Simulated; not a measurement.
# Coordination and 2H quadrupole coupling in K2LiAlH6

Cell: a computed structure from the Materials Project (it need not be an observed phase), atoms as given.

Space group R-3m:H (No. 166); a = 5.5484, c = 27.0436 Å, γ = 120.00°.

| site | Wyckoff | site symmetry | x | y | z |
| --- | --- | --- | --- | --- | --- |
| K1 | 6c | 3m | 0.0000 | 0.0000 | 0.1271 |
| K3 | 6c | 3m | 0.0000 | 0.0000 | 0.2865 |
| Li | 6c | 3m | 0.0000 | 0.0000 | 0.4079 |
| Al7 | 3a | -3m | 0.0000 | 0.0000 | 0.0000 |
| Al8 | 3b | -3m | 0.0000 | 0.0000 | 0.5000 |
| H9 | 18h | .m | 0.8178 | 0.6356 | 0.3706 |
| H15 | 18h | .m | 0.8557 | 0.7115 | 0.5393 |

One atom of each set is listed; the run and its k-mesh use a cell of 20 atoms with edges of 9.57, 9.57, 9.57 Å.

All values are calculated (DFT, r2SCAN, plane waves and PAW, scalar-relativistic, 500 eV cutoff, Γ-centred 6×6×6 k-points, Fermi–Dirac smearing 0.02 eV), not measured.

Q(2H) = 2.858 mb.

(1) Rank these H sites by |C_Q|, smallest first.
A. H9: 1 Al at 1.77 Å, 1 Li at 2.02 Å, angle 175°; also 4 K at 2.79–2.87 Å
B. H15: 1 Al at 1.75 Å, 1 Li at 1.99 Å, angle 83°; also 4 K at 2.78–2.84 Å

## Answers

(1) B (0.036 MHz, η = 0.26), A (0.045 MHz, η = 0.03).

At H15 and H9 V_zz points along the shorter of its two bonds, to Al (within 2°) in each case. Like point charges on the first shell alone (each adding as 1/d³) would give the same order.

The run behind this (20 atoms in its input) took 73 s of wall time on one thread of AMD EPYC 7R13 (Zen 3). Launch command: `dft run input.yaml --threads 1 --pin off --max-ram 2560MiB --backend cpu --events-out ev --progress --plain --runs-dir out`. The host was shared, and the program was a development build.
